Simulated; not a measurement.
Molecular dynamics on a 1×1×2 supercell (14 atoms) of Nb2O5 (C2/m), relaxed with r2SCAN. Forces come from r2SCAN in a plane-wave code: a Langevin thermostat at fixed volume, 1000 K, steps of 1.5 fs. Classical nuclei, no spin polarisation; a few dozen steps show the first response, not equilibrium.

```yaml
crystal:
  lattice:
    - [6.4472969612, -1.9119269692, 0.0076665188]
    - [6.4472969612, 1.9119269692, 0.0076665188]
    - [-0.1071439109, 0.0, 7.9645129609]
  atoms:
    - { symbol: Nb, position: [0.8536493364, 0.8536493364, 0.4667428351] }
    - { symbol: Nb, position: [0.1463506636, 0.1463506636, 0.0332571649] }
    - { symbol: O, position: [0.8512226917, 0.8512226917, 0.2439680555] }
    - { symbol: O, position: [0.1487773083, 0.1487773083, 0.2560319445] }
    - { symbol: O, position: [0.0, 0.0, 0.0] }
    - { symbol: O, position: [0.6847881185, 0.6847881185, 0.0019964724] }
    - { symbol: O, position: [0.3152118815, 0.3152118815, 0.4980035276] }
    - { symbol: Nb, position: [0.8536493364, 0.8536493364, 0.9667428351] }
    - { symbol: Nb, position: [0.1463506636, 0.1463506636, 0.5332571649] }
    - { symbol: O, position: [0.8512226917, 0.8512226917, 0.7439680555] }
    - { symbol: O, position: [0.1487773083, 0.1487773083, 0.7560319445] }
    - { symbol: O, position: [0.0, 0.0, 0.5] }
    - { symbol: O, position: [0.6847881185, 0.6847881185, 0.5019964724] }
    - { symbol: O, position: [0.3152118815, 0.3152118815, 0.9980035276] }
kpoints:
  mp_grid: { grid: [4, 4, 2] }
hamiltonian:
  xc: r2scan
scf:
  occupations: { method: fermi_dirac, width: 0.086 }
md:
  ensemble: nvt_langevin
  temperature: 1000
  timestep: 1.5
  n_steps: 20
  initial_velocities: maxwell_boltzmann
  seed: 2046
```

Run as `dft run input.yaml --threads 4 --pin off --max-ram 4608MiB --backend cpu --events-out ev --progress --plain --runs-dir out`. It ended after 7.6 min on 4 threads of Arm Neoverse N1 (shared host); peak host memory 1.3 GiB.

```
step  t (fs)  T (K)  free energy F from step 0 (meV/atom)  kinetic energy (meV/atom)  largest force (eV/Å)
   0       0    929                                   0.0                      120.0                  0.03
   1     1.5    978                                   3.0                      126.4                  0.89
   2       3    889                                  11.1                      114.9                  1.69
   3     4.5    776                                  22.3                      100.3                  2.32
   4       6    698                                  34.9                       90.2                  2.78
   5     7.5    600                                  47.6                       77.5                  3.10
   6       9    512                                  58.9                       66.2                  3.20
   7    10.5    466                                  67.8                       60.2                  3.06
   8      12    416                                  73.2                       53.8                  2.87
   9    13.5    437                                  74.7                       56.5                  2.88
  10      15    415                                  73.3                       53.7                  2.75
  11    16.5    445                                  70.7                       57.5                  2.55
  12      18    437                                  67.4                       56.4                  2.44
  13    19.5    523                                  62.9                       67.7                  2.24
  14      21    562                                  58.7                       72.6                  2.00
  15    22.5    590                                  55.8                       76.3                  1.77
  16      24    634                                  54.8                       81.9                  2.14
  17    25.5    628                                  55.5                       81.2                  2.52
```

The temperature starts at 929 K, is lowest at step 10 (415 K, 15 fs) and ends at 628 K. The thermostat hasn't had time to restore it. The atoms start on their lattice sites with kinetic energy alone, so much of it first passes into potential energy. By the last step the atoms have moved 0.13 Å in the root mean square, the drift of the whole cell taken out, 0.24 Å at most. The job's limit cut the run after 17 of 20 steps.

Positions (Å) and forces (eV/Å) at step 17:
```
Nb  10.994  -0.065   3.758    -1.270   0.133  -1.303
Nb   1.825  -0.010   0.224     0.489   0.037  -0.034
O   10.920  -0.074   1.923    -0.552  -0.005   1.048
O    1.882   0.076   1.970     0.314  -0.410   0.600
O   -0.090   0.191   0.097     2.185  -0.322  -0.117
O    8.784  -0.036  -0.196    -0.092   0.699   1.138
O    3.932  -0.059   4.019     0.391  -0.035  -0.247
Nb  10.924  -0.075   7.712    -1.530   0.426  -0.564
Nb   1.856  -0.031   4.320    -0.329  -0.102  -1.913
O   10.997  -0.035   5.903     0.126  -0.143  -0.078
O    1.783   0.076   6.051    -0.565  -0.550  -0.136
O   -0.094   0.095   3.801     2.326  -0.268   0.938
O    8.791  -0.069   4.085    -0.660   0.847  -0.067
O    4.007  -0.029   7.797    -0.834  -0.305   0.734
```
